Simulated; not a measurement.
TlBr:

```
Tl Br
1.0
     3.98000    0.00000    0.00000
     0.00000    3.98000    0.00000
     0.00000    0.00000    3.98000
Tl Br
1 1
Cartesian
  0.0000 0.0000 0.0000
  1.9900 1.9900 1.9900
```

| Quantity | Value |
| --- | --- |
| Program | unnamed code |
| Task | relaxation of cell and atoms |
| Functional | PBE |
| Potentials or basis | all-electron LAPW, scalar-relativistic |
| Basis error allowed | 0.001 eV/atom |
| k mesh | 7 × 7 × 7 |
| Occupations | fermi-dirac, width 0.05 eV |
| Spin | no spin polarisation |

At the start: volume 31.52 Å³/atom.

Task: Where does the relaxation end?

Result: Over 4 steps the energy falls by 6.4 meV/atom and the volume is 33.20 Å³/atom (+5.3 %); space group Pm-3m (No. 221, to 0.05 Å).

The path:
| step | energy change (eV) | largest force (eV/Å) | volume (Å³) |
| --- | --- | --- | --- |
| 1 | 0.0000 | 0.0000 | 63.04 |
| 2 | -0.0103 | 0.0000 | 64.97 |
| 3 | -0.0127 | 0.0000 | 66.40 |
| 4 | -0.0127 | 0.0000 | 66.40 |

Final structure:
```yaml
crystal:
  lattice:
    - [4.04934, 0.00000, 0.00000]
    - [0.00000, 4.04934, 0.00000]
    - [0.00000, 0.00000, 4.04934]
  atoms:
    - { symbol: Tl, position: [0.00000, 0.00000, 0.00000] }
    - { symbol: Br, position: [0.50000, 0.50000, 0.50000] }
```

Run time: the PBE cell relaxation behind this (2 atoms in its input) needed 16 s on one thread of Arm Neoverse V2, with a peak memory of 0.28 GiB. Launch command: `dft run input.yaml --threads 1 --pin off --max-ram 3072MiB --backend cpu --events-out ev --progress --plain --runs-dir out`. The host was shared, and the program was a development build.
